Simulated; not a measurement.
Cr: the effect of fixed moment

The system is Cr.

```
CELL_PARAMETERS angstrom
-1.48445 1.48445 1.48445
1.48445 -1.48445 1.48445
1.48445 1.48445 -1.48445
ATOMIC_POSITIONS crystal
Cr 0.00000 0.00000 0.00000
```

Alike in all runs:

* Program: an electronic-structure code
* Task: single point
* Functional: PBE
* Potentials or basis: built-in PAW
* Cutoff: 420 eV (not typed: the program's choice for these potentials)
* k mesh: 10 × 10 × 10
* Occupations: fermi-dirac, width 0.05 eV

```csv
fixed moment,spin,starting moments,energy over the lowest run (meV/atom),pressure (GPa)
0,"collinear spin, program default start",-,0.0,-24.4
0.8,"collinear spin, ferromagnetic start",[0.8] μB,229.2,-19.1
1.5,"collinear spin, ferromagnetic start",[1.5] μB,571.0,-8.9
2.2,"collinear spin, ferromagnetic start",[2.2] μB,929.8,4.5
3,"collinear spin, ferromagnetic start",[3.0] μB,1394.7,24.4
3.8,"collinear spin, ferromagnetic start",[3.8] μB,?,?
4.5,"collinear spin, ferromagnetic start",[4.5] μB,2767.5,72.8
6,"collinear spin, ferromagnetic start",[6.0] μB,7029.2,135.8
```

Question: What does the run with fixed moment 3.8 give?

Answer: Energy over the lowest run 1925.6 meV/atom; pressure 47.2 GPa.

Worked out: A parabola through the other rows of the energy over the lowest run, of slope 1450 meV/atom per unit of fixed moment there, gives 2360.5 meV/atom, against the run's 1925.6. A parabola through the other rows of the pressure, of slope 32.5 GPa per unit of fixed moment there, gives 47.7 GPa, against the run's 47.2.

Caveats: the total moment is fixed, so each spin has its own Fermi level; the thresholds are loose for stress; the pressure on the cell as given is tens of GPa (some runs).

Run times: 8 timed runs behind this (PBE single point) needed 0.65 to 1.1 s of wall time each (median 0.83 s), on 2 threads of Arm Neoverse V1. Launch command: `dft run input.yaml --threads 2 --pin off --max-ram 5632MiB --backend cpu --events-out ev --progress --plain --runs-dir out`. The hosts were shared, and the program was a development build.
